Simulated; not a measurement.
A plane-wave DFT run (scalar-relativistic PAW potentials unless the input names others): input and command.

```yaml
crystal:
  lattice:
    - [2.7516366334, 0.0, 0.0]
    - [-1.3758183167, 2.3829872265, 0.0]
    - [0.0, 0.0, 4.6876992346]
  atoms:
    - { symbol: Pt, position: [0.6666666667, 0.3333333333, 0.75] }
    - { symbol: Pt, position: [0.3333333333, 0.6666666667, 0.25] }
basis:
  ecutwfc: 420
kpoints:
  mp_grid: { grid: [18, 18, 10] }
hamiltonian:
  xc: pbe
  hubbard: { sites: [{ species: Pt, l: d, u_eff: 20.0 }] }
scf:
  occupations: { method: fermi_dirac, width: 0.15 }
  max_iter: 75
output:
  forces: true
  eigenvalues: true
  stress: true
```

```bash
dft run input.yaml --threads 1 --pin off --max-ram 3072MiB --backend cpu --events-out ev --progress --plain --runs-dir out
```

Abridged log:
```
Basis set: ecut = 420 eV, 597 PW (Γ), exchange–correlation on 40×40×64 points (8 copies of the dense FFT grid, shifted against one another)
Bands: 22, of which v1, the nominal top of the filled ones, is band 18 counted from 1 (17 counted from 0)
Symmetry: 24 space group operations
k-points: 222 of 3240
SCF iter   1: F=—  HF=-25032.230596 eV  |F-HF|=—  |Δ(HF+E_count)|=         —  Δρ=2.81e-2  dr2=1.97e-1  ethr=5.47e-4  ⟨swp⟩=1.0  Hψ=24792  notcnv=0
SCF iter   2: F=—  HF=-25032.724745 eV  |F-HF|=—  |Δ(HF+E_count)|=   4.94e-1  Δρ=1.89e-2  dr2=9.46e-2  ethr=5.46e-4  ⟨swp⟩=2.1  Hψ=7895  notcnv=0
SCF iter   3: F=—  HF=-25032.908625 eV  |F-HF|=—  |Δ(HF+E_count)|=   1.84e-1  Δρ=4.58e-3  dr2=3.91e-3  ethr=2.63e-4  ⟨swp⟩=2.0  Hψ=9238  notcnv=0
SCF iter   4: F=—  HF=-25032.909855 eV  |F-HF|=—  |Δ(HF+E_count)|=   1.23e-3  Δρ=9.16e-4  dr2=2.41e-4  ethr=1.09e-5  ⟨swp⟩=1.0  Hψ=5732  notcnv=0
SCF iter   5: F=—  HF=-25032.909992 eV  |F-HF|=—  |Δ(HF+E_count)|=   1.36e-4  Δρ=3.13e-4  dr2=2.07e-5  ethr=6.71e-7  ⟨swp⟩=2.6  Hψ=8075  notcnv=0
SCF iter   6: F=—  HF=-25032.910009 eV  |F-HF|=—  |Δ(HF+E_count)|=   1.73e-5  Δρ=5.74e-5  dr2=6.88e-7  ethr=5.76e-8  ⟨swp⟩=2.3  Hψ=7179  notcnv=0
SCF iter   7: F=-25032.910009 eV  HF=-25032.910009 eV  |F-HF|=1.72e-9  |Δ(HF+E_count)|=   3.23e-7  Δρ=1.23e-5  dr2=4.17e-8  ethr=2.78e-10  ⟨swp⟩=5.0  Hψ=19951  notcnv=0
SCF 1 converged in 7 iterations: F = -25032.910009 eV  dr2 = 4.17e-8
SCF converged after 7 iterations
Free energy (F): -25032.910009 eV
Harris-Foulkes:  -25032.910009 eV  (|F-HF|=1.72e-9)
Internal energy: -25032.821388 eV  (E = F + TS)
E sigma→0 (E₀):  -25032.865699 eV
Entropy (-TS):   -0.088621 eV (-44.311 meV/atom)
Fermi energy:    15.680531 eV
--- Forces (eV/Å), atoms counted from 1 ---
  atom   1  Pt     0.00000000     0.00000000     0.00000000
  atom   2  Pt     0.00000000     0.00000000     0.00000000
--- Stress (GPa, compression-positive) ---
       38.634922       0.000000       0.000000
        0.000000      38.634922       0.000000
        0.000000       0.000000      34.386494
  P = ⅓ Tr σ = 37.2188 GPa (372.188 kbar)
Occupation matrices written to <dir>
```

Q: What should be changed?

A: The fault is an enormous or negative U (hamiltonian.hubbard: not typed → {"sites": [{"species": "Pt", "l": "d", "u_eff": 20.0}]}, the first being the value of the sound run). Setting it back cures it. The run converged all the same, with an energy at zero smearing 6.5 eV/atom above the reference's (the Hamiltonian itself differs), pressure 37.22 GPa, largest force 0.000 eV/Å, no gap on the mesh, so convergence alone doesn't show that an input is right. A reference run on usual settings, whose relaxation ended at this geometry, converged, and the end of its own relaxation has pressure 7.01 GPa, largest force 0.000 eV/Å, no gap on the mesh (its cell was held, or driven to that pressure on purpose).

Time: 11 s on 1 thread of Arm Neoverse V1, on a shared host, peak memory 0.44 GiB.